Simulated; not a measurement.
# TiAs (P6_3/mmc): equation of state

How stiff is TiAs in PBEsol, and what volume does it want? The cell is scaled to several volumes.

All numbers are computed with an electronic-structure code; they aren't measurements. Logs are shortened: lines on timing, memory, paths and dates and some standing lists are left out, and cuts for length are marked.

## (1) The crystal as given

The structure is hexagonal, space group P6_3/mmc (No. 194). Conventional cell: a = 3.650 Å, b = 3.650 Å, c = 12.300 Å, α = 90.00°, β = 90.00°, γ = 120.00°. Around As (site symmetry -6m2) lie 6 Ti at 2.61 Å. As (site symmetry -3m) is surrounded by 6 Ti at 2.61 Å. Ti (site symmetry 3m) is surrounded by 6 As at 2.61 Å.

## (2) Single point, PBEsol, 16.67 Å³/atom (volume scaled by 0.94)

input.yaml reads:

```yaml
crystal:
  lattice:
    - [3.5754892968, 0.0, 0.0]
    - [-1.7877446484, 3.096464562, 0.0]
    - [0.0, 0.0, 12.0489091372]
  atoms:
    - { symbol: As, position: [0.6666666667, 0.3333333333, 0.25] }
    - { symbol: As, position: [0.3333333333, 0.6666666667, 0.75] }
    - { symbol: As, position: [0.0, 0.0, 0.5] }
    - { symbol: As, position: [0.0, 0.0, 0.0] }
    - { symbol: Ti, position: [0.6666666667, 0.3333333333, 0.875] }
    - { symbol: Ti, position: [0.3333333333, 0.6666666667, 0.375] }
    - { symbol: Ti, position: [0.6666666667, 0.3333333333, 0.625] }
    - { symbol: Ti, position: [0.3333333333, 0.6666666667, 0.125] }
hamiltonian:
  xc: pbesol
  pseudopotentials: { kind: paw }
kpoints:
  mp_grid: { grid: [8, 8, 3] }
scf:
  occupations: { method: fermi_dirac, width: 0.05 }
output:
  forces: true
  stress: true
  eigenvalues: true
```

Potentials or basis: built-in PAW.

The run is started by

```
$ dft run input.yaml --threads 4 --pin off --max-ram 11264MiB --backend cpu --events-out ev --progress --plain --runs-dir out
```

Standard output:

```text
Warning: RAYON_NUM_THREADS=4 ignored (pool sized by the plan → 4); use --threads N
Engine: dft, x86_64-unknown-linux-gnu
Pseudopotentials: kind: paw
Pseudopotential: As, paw, valence charge 15, recommended cutoff 420 eV (normal), As.paw
Pseudopotential: Ti, paw, valence charge 12, recommended cutoff 420 eV (normal), Ti.paw
Functional definition: PBEsol
  exchange = pbesol_x
  correlation = pbesol_c
Crystal: 8 atoms, lattice volume = 133.398 Å³
Basis set: ecut = 420 eV, 2555 PW (Γ), exchange–correlation on 48×48×162 points (8 copies of the dense FFT grid, shifted against one another)
Bands: 65, of which v1, the nominal top of the filled ones, is band 54 counted from 1 (53 counted from 0)
Symmetry: 24 space group operations
Space group: P63/mmc (ITA 194), of the structure as read, at distance tolerance 5.1e-5 Å
k-points: 20 of 192
Non-local potential: As, projectors of the file, l = 0: 2, l = 1: 2, l = 2: 3, l = 3: 1
Non-local potential: Ti, projectors of the file, l = 0: 3, l = 1: 2, l = 2: 3, l = 3: 1
PAW form: soft (Blöchl's): semilocal exchange-correlation on the pseudo side does not see the compensation charge
PAW frozen core: As, regenerated for the run's functional, and the local potential with it (the file was generated under x = pbe(κ = 0.804, μ = 0.2195149727645171), c = pbe(β = 0.06672455060314922))
PAW frozen core: Ti, regenerated for the run's functional, and the local potential with it (the file was generated under x = pbe(κ = 0.804, μ = 0.2195149727645171), c = pbe(β = 0.06672455060314922))
PAW one-centre angular grid: As, 590 points (default); XC on 64 Gauss nodes
PAW one-centre angular grid: Ti, 590 points (default); XC on 64 Gauss nodes
Initial density: superposition of atomic densities (neutral atoms: chi_scale 0, normalization atom), corrected by the library's trained network
Initial wavefunctions: pseudopotential atomic-orbital guess
Functional: x = pbesol(κ = 0.804, μ = 0.12345679012345678), c = pbesol(β = 0.046)
SCF iter   1: F=—  HF=-29155.392923 eV  |F-HF|=—  |Δ(HF+E_count)|=         —  Δρ=5.73e-3  dr2=4.16e-2  ethr=1.77e-3  ⟨swp⟩=6.0  Hψ=4697  notcnv=0
preconditioner: auto → Kerker (q_TF=auto, 2.634 Å⁻¹)  [metal: Δε(μ)=0.006 eV  Ē_g=6.207 eV  σ=0.050 eV  W_gap=0.03  n_scr=52 (ndim 8)  ℏωp=19.3 eV  f_vac=0.000  D(μ)=6.01/eV (n_scr^D=52)]
SCF iter   2: F=—  HF=-29155.381062 eV  |F-HF|=—  |Δ(HF+E_count)|=   1.19e-2  Δρ=2.01e-3  dr2=4.90e-3  ethr=3.85e-5  ⟨swp⟩=2.9  Hψ=2703  notcnv=0  defer=7
SCF iter   3: F=—  HF=-29155.380275 eV  |F-HF|=—  |Δ(HF+E_count)|=   7.87e-4  Δρ=5.82e-4  dr2=4.50e-4  ethr=4.54e-6  ⟨swp⟩=2.0  Hψ=1566  notcnv=0  defer=7
SCF iter   4: F=—  HF=-29155.380261 eV  |F-HF|=—  |Δ(HF+E_count)|=   1.40e-5  Δρ=1.16e-4  dr2=3.23e-5  ethr=4.17e-7  ⟨swp⟩=2.0  Hψ=1659  notcnv=0  defer=7
SCF iter   5: F=—  HF=-29155.380241 eV  |F-HF|=—  |Δ(HF+E_count)|=   2.01e-5  Δρ=4.27e-5  dr2=6.68e-6  ethr=2.99e-8  ⟨swp⟩=2.0  Hψ=2278  notcnv=0  defer=7
SCF iter   6: F=—  HF=-29155.380237 eV  |F-HF|=—  |Δ(HF+E_count)|=   3.86e-6  Δρ=2.24e-5  dr2=1.52e-6  ethr=6.18e-9  ⟨swp⟩=2.0  Hψ=2289  notcnv=0  defer=7
SCF iter   7: F=—  HF=-29155.380237 eV  |F-HF|=—  |Δ(HF+E_count)|=   1.77e-7  Δρ=8.07e-6  dr2=2.35e-7  ethr=1.40e-9  ⟨swp⟩=2.0  Hψ=1580  notcnv=0  defer=7
SCF iter   8: F=-29155.380237 eV  HF=-29155.380237 eV  |F-HF|=1.60e-8  |Δ(HF+E_count)|=   4.79e-8  Δρ=3.06e-6  dr2=2.09e-8  ethr=9.26e-11  ⟨swp⟩=5.5  Hψ=3988  notcnv=0
SCF 1 converged in 8 iterations: F = -29155.380237 eV  dr2 = 2.09e-8
SCF converged after 8 iterations
Free energy (F): -29155.380237 eV
Harris-Foulkes:  -29155.380237 eV  (|F-HF|=1.60e-8)
Internal energy: -29155.332430 eV  (E = F + TS)
E sigma→0 (E₀):  -29155.356334 eV
Entropy (-TS):   -0.047806 eV (-5.976 meV/atom)
Fermi energy:    14.293899 eV
--- Per-component energies (eV) ---
  E_band       = -1315.782152
  E_kinetic    = 1517.062081
  E_local      = -9058.948022  (includes V_loc(G=0)·N_el)
  E_nonlocal   = -2633.861411
  E_hartree    = 4718.027781
  E_xc         = -710.350434
  E_vxc        = -814.868658  (∫ρ·V_xc dr)
  E_paw        = -11264.525808  (= ΣΔE_a)
  E_vpaw       = 238.785397  (= ΣTr[D̂ρ^β])
  E_aug_tail   = 0.000538  (compensation charges beyond the density's cutoff)
  E_ewald      = -11727.160407
  E_core_change = 4.423252  (= ΣΔE_core)
  E_smearing   = -0.047806  (= −TS)
  E_closure    = 0.000000  (closes the sum)
  Σ components = -29155.380237   (vs F -29155.380237, Δ=0.00e0)
--- Forces (eV/Å), atoms counted from 1 ---
  atom   1  As     0.00000000     0.00000000     0.00000000
  atom   2  As     0.00000000    -0.00000000     0.00000000
  atom   3  As     0.00000000    -0.00000000    -0.00000000
  atom   4  As    -0.00000000     0.00000000     0.00000000
  atom   5  Ti     0.00000000     0.00000000     1.11004675
  atom   6  Ti    -0.00000000    -0.00000000     1.11004675
  atom   7  Ti     0.00000000     0.00000000    -1.11004675
  atom   8  Ti    -0.00000000    -0.00000000    -1.11004675
  max |Σ_I F_I| component: 2.22e-16 eV/Å
--- Stress (GPa, compression-positive) ---
        1.410065      -0.000000       0.000000
       -0.000000       1.410065       0.000000
        0.000000       0.000000       1.483866
  P = ⅓ Tr σ = 1.4347 GPa (14.347 kbar)
--- Band table (eV; the first three rows and the last of 20) ---
  k-point 0: bands = ["-42.8245", "-42.8204", "-42.8097", "-42.8055", "-21.3222", "-21.3222", "-21.3220", "-21.3220", "-21.2863", "-21.2862", "-21.2801", "-21.2801", "-21.2800", "-21.2800", "-21.1687", "-21.1687", "-21.1681", "-21.1681", "-21.1583", "-21.1583", "-21.1577", "-21.1577", "-21.1471", "-21.1470", "-19.2753", "-19.2277", "-19.2023", "-19.2023", "-19.1910", "-19.1910", "-19.1862", "-19.1862", "-19.1748", "-19.1748", "-19.1298", "-19.0806", "1.0197", "1.8016", "1.9637", "3.2107", "7.8595", "10.3304", "10.5705", "11.3156", "11.3156", "12.1760", "12.1760", "12.2252", "12.2252", "13.1690", "13.9972", "13.9972", "14.0761", "14.0761", "14.5714", "14.5714", "14.8313", "14.8313", "14.8391", "14.8802", "15.2723", "15.2723", "15.3820", "15.3820", "15.7752"]
  k-point 1: bands = ["-42.8237", "-42.8217", "-42.8084", "-42.8064", "-21.3222", "-21.3222", "-21.3221", "-21.3221", "-21.2863", "-21.2862", "-21.2801", "-21.2801", "-21.2801", "-21.2801", "-21.1685", "-21.1685", "-21.1683", "-21.1683", "-21.1582", "-21.1582", "-21.1579", "-21.1579", "-21.1471", "-21.1471", "-19.2660", "-19.2431", "-19.2006", "-19.2006", "-19.1958", "-19.1958", "-19.1814", "-19.1814", "-19.1766", "-19.1766", "-19.1140", "-19.0903", "1.1210", "1.4148", "2.4516", "2.9754", "8.2425", "9.2001", "11.4159", "11.4159", "11.7139", "11.7139", "11.7495", "12.7814", "12.8538", "12.8538", "13.6077", "13.6077", "14.0703", "14.0703", "14.2857", "14.2857", "14.8007", "14.8105", "15.0091", "15.0091", "15.2718", "15.2718", "15.9495", "15.9897", "15.9897"]
  k-point 2: bands = ["-42.8233", "-42.8195", "-42.8085", "-42.8048", "-21.3222", "-21.3220", "-21.3219", "-21.3219", "-21.2857", "-21.2857", "-21.2804", "-21.2803", "-21.2796", "-21.2795", "-21.1693", "-21.1691", "-21.1688", "-21.1688", "-21.1586", "-21.1583", "-21.1569", "-21.1563", "-21.1462", "-21.1461", "-19.2697", "-19.2258", "-19.2163", "-19.2074", "-19.2045", "-19.2010", "-19.1933", "-19.1895", "-19.1876", "-19.1754", "-19.1246", "-19.0770", "1.2340", "1.9655", "2.1266", "3.2459", "8.1205", "10.2530", "10.4114", "11.0434", "11.3677", "11.8175", "11.9067", "12.1479", "12.1883", "12.7569", "13.1258", "13.3935", "13.4606", "14.2471", "14.3933", "14.4088", "14.5704", "14.7467", "15.1200", "15.3521", "15.4589", "15.4632", "15.8305", "16.1072", "16.1932"]
  k-point 19: bands = ["-42.8148", "-42.8146", "-42.8005", "-42.8003", "-21.3224", "-21.3222", "-21.3218", "-21.3217", "-21.2824", "-21.2823", "-21.2795", "-21.2795", "-21.2773", "-21.2773", "-21.1771", "-21.1771", "-21.1690", "-21.1687", "-21.1556", "-21.1554", "-21.1490", "-21.1490", "-21.1426", "-21.1426", "-19.2858", "-19.2806", "-19.2604", "-19.2604", "-19.2549", "-19.2522", "-19.2310", "-19.2223", "-19.2062", "-19.2009", "-19.0747", "-19.0685", "3.3387", "3.3450", "3.4845", "3.4890", "8.7785", "8.9226", "9.4430", "9.4785", "9.9763", "10.0502", "10.7112", "10.7370", "10.9427", "11.1289", "11.4279", "11.4632", "14.3106", "14.4275", "14.9079", "14.9089", "15.2354", "15.2761", "15.5506", "15.6871", "15.7375", "15.8137", "15.9699", "16.0658", "16.2643"]
```

Wall time 1.4 s (4 threads of Intel Xeon 6975P-C (Granite Rapids), shared host); peak memory 0.65 GiB.

What came out:

```
Free energy            : -29155.3802 eV
Pressure               : 1.4 GPa
Largest force          : 1.110 eV/Å
Band gap on the k mesh : none (metal or under the smearing width)
```

Caveat: the PAW data sets come from PBE, with cores solved anew for the run's functional, which leaves a small shift of forces and pressure; forces of over 1 eV/Å show positions far from the minimum, so gaps and moduli don't describe the material at rest.

## (3) Single point, PBEsol, 17.03 Å³/atom (volume scaled by 0.96)

input.yaml, as its differences from that of step 2:

```diff
@@ -2,5 +2,5 @@
   lattice:
-    - [3.5754892968, 0.0, 0.0]
-    - [-1.7877446484, 3.096464562, 0.0]
-    - [0.0, 0.0, 12.0489091372]
+    - [3.6006696285, 0.0, 0.0]
+    - [-1.8003348143, 3.1182713689, 0.0]
+    - [0.0, 0.0, 12.1337634057]
   atoms:
```

Potentials or basis: built-in PAW.

The run is started by

```
$ dft run input.yaml --threads 4 --pin off --max-ram 11264MiB --backend cpu --events-out ev --progress --plain --runs-dir out
```

Run time: 1.5 s. Hardware: 4 threads of Intel Xeon 6975P-C (Granite Rapids), shared host; peak memory 0.66 GiB.

Results (log left out):

* Free energy: -29155.3810 eV
* Pressure: -1.3 GPa
* Largest force: 1.032 eV/Å
* Band gap on the k mesh: none (metal or under the smearing width)

Caveat: the PAW data sets come from PBE, with cores solved anew for the run's functional, which leaves a small shift of forces and pressure; forces of over 1 eV/Å show positions far from the minimum, so gaps and moduli don't describe the material at rest.

## (4) Single point, PBEsol, 17.38 Å³/atom (volume scaled by 0.98)

input.yaml, as its differences from that of step 3:

```diff
@@ -2,5 +2,5 @@
   lattice:
-    - [3.6006696285, 0.0, 0.0]
-    - [-1.8003348143, 3.1182713689, 0.0]
-    - [0.0, 0.0, 12.1337634057]
+    - [3.6255026176, 0.0, 0.0]
+    - [-1.8127513088, 3.1397773683, 0.0]
+    - [0.0, 0.0, 12.2174471771]
   atoms:
@@ -25 +25,5 @@
   eigenvalues: true
+  write_density: true
+  write_potential: true
+  elf: true
+  volumetric_format: npy
```

The run is started by

```
$ dft run input.yaml --threads 4 --pin off --max-ram 11264MiB --backend cpu --events-out ev --progress --plain --runs-dir out
```

Wall time 2.1 s (4 threads of Intel Xeon 6975P-C (Granite Rapids), shared host); peak memory 0.68 GiB.

Results (log left out):

```
Free energy            : -29155.3359 eV
Pressure               : -3.7 GPa
Largest force          : 0.959 eV/Å
Band gap on the k mesh : none (metal or under the smearing width)
```

Caveat: the PAW data sets come from PBE, with cores solved anew for the run's functional, which leaves a small shift of forces and pressure.

## (5) Single point, PBEsol, 17.74 Å³/atom

input.yaml, as its differences from that of step 4:

```diff
@@ -2,5 +2,5 @@
   lattice:
-    - [3.6255026176, 0.0, 0.0]
-    - [-1.8127513088, 3.1397773683, 0.0]
-    - [0.0, 0.0, 12.2174471771]
+    - [3.65, 0.0, 0.0]
+    - [-1.825, 3.1609927238, 0.0]
+    - [0.0, 0.0, 12.3]
   atoms:
@@ -25,5 +25 @@
   eigenvalues: true
-  write_density: true
-  write_potential: true
-  elf: true
-  volumetric_format: npy
```

The run is started by

```
$ dft run input.yaml --threads 4 --pin off --max-ram 11264MiB --backend cpu --events-out ev --progress --plain --runs-dir out
```

Wall time 1.5 s (4 threads of Intel Xeon 6975P-C (Granite Rapids), shared host); peak memory 0.67 GiB.

The run converged. Its results:

* Free energy: -29155.2498 eV
* Pressure: -5.9 GPa
* Largest force: 0.891 eV/Å
* Band gap on the k mesh: none (metal or under the smearing width)

Caveat: the PAW data sets come from PBE, with cores solved anew for the run's functional, which leaves a small shift of forces and pressure.

## (6) Single point, PBEsol, 18.09 Å³/atom (volume scaled by 1.02)

input.yaml, as its differences from that of step 5:

```diff
@@ -2,5 +2,5 @@
   lattice:
-    - [3.65, 0.0, 0.0]
-    - [-1.825, 3.1609927238, 0.0]
-    - [0.0, 0.0, 12.3]
+    - [3.6741728899, 0.0, 0.0]
+    - [-1.8370864449, 3.1819270605, 0.0]
+    - [0.0, 0.0, 12.3814593276]
   atoms:
```

Potentials or basis: built-in PAW.

The run is started by

```
$ dft run input.yaml --threads 4 --pin off --max-ram 11264MiB --backend cpu --events-out ev --progress --plain --runs-dir out
```

Run time: 1.5 s. Hardware: 4 threads of Intel Xeon 6975P-C (Granite Rapids), shared host; peak memory 0.67 GiB.

It converged, with:

```yaml
Free_energy: -29155.1269 eV
Pressure: -7.9 GPa
Largest_force: 0.828 eV/Å
Band_gap_on_the_k_mesh: none (metal or under the smearing width)
```

Caveat: the PAW data sets come from PBE, with cores solved anew for the run's functional, which leaves a small shift of forces and pressure.

## (7) Single point, PBEsol, 18.45 Å³/atom (volume scaled by 1.04)

input.yaml, as its differences from that of step 6:

```diff
@@ -2,5 +2,5 @@
   lattice:
-    - [3.6741728899, 0.0, 0.0]
-    - [-1.8370864449, 3.1819270605, 0.0]
-    - [0.0, 0.0, 12.3814593276]
+    - [3.6980318239, 0.0, 0.0]
+    - [-1.849015912, 3.2025895035, 0.0]
+    - [0.0, 0.0, 12.461860667]
   atoms:
```

The run is started by

```
$ dft run input.yaml --threads 4 --pin off --max-ram 11264MiB --backend cpu --events-out ev --progress --plain --runs-dir out
```

It took 1.8 s on 4 threads of Intel Xeon 6975P-C (Granite Rapids), shared host; peak memory 0.69 GiB.

Results (log left out):

```
Free energy            : -29154.9711 eV
Pressure               : -9.7 GPa
Largest force          : 0.768 eV/Å
Band gap on the k mesh : none (metal or under the smearing width)
```

Caveat: the PAW data sets come from PBE, with cores solved anew for the run's functional, which leaves a small shift of forces and pressure.

## (8) Single point, PBEsol, 18.80 Å³/atom (volume scaled by 1.06)

input.yaml, as its differences from that of step 7:

```diff
@@ -2,5 +2,5 @@
   lattice:
-    - [3.6980318239, 0.0, 0.0]
-    - [-1.849015912, 3.2025895035, 0.0]
-    - [0.0, 0.0, 12.461860667]
+    - [3.7215868018, 0.0, 0.0]
+    - [-1.8607934009, 3.2229887128, 0.0]
+    - [0.0, 0.0, 12.5412377158]
   atoms:
```

The run is started by

```
$ dft run input.yaml --threads 4 --pin off --max-ram 11264MiB --backend cpu --events-out ev --progress --plain --runs-dir out
```

It took 1.8 s on 4 threads of Intel Xeon 6975P-C (Granite Rapids), shared host; peak memory 0.69 GiB.

It converged, with:

| Property | Result |
| --- | --- |
| Free energy | -29154.7859 eV |
| Pressure | -11.2 GPa |
| Largest force | 0.713 eV/Å |
| Band gap on the k mesh | none (metal or under the smearing width) |

Caveat: the PAW data sets come from PBE, with cores solved anew for the run's functional, which leaves a small shift of forces and pressure.

## (9) Equation of state, PBEsol

Potentials or basis: built-in PAW.

This step only gathers the single runs of the series.

What came out:

* Equilibrium volume: 16.86 Å³/atom
* Bulk modulus at fixed shape and positions: 130 GPa
* Pressure derivative of the bulk modulus: 4.3

Energy against volume, from the lowest point:
```
volume (Å³/atom)  energy (meV/atom)
          16.675               0.09
          17.030               0.00
          17.384               5.64
          17.739              16.40
          18.094              31.77
          18.449              51.24
          18.803              74.39
```

Caveat: the cell was scaled at fixed shape and fractional positions, which overstates the stiffness of a crystal with free parameters, most of all of layers and chains.
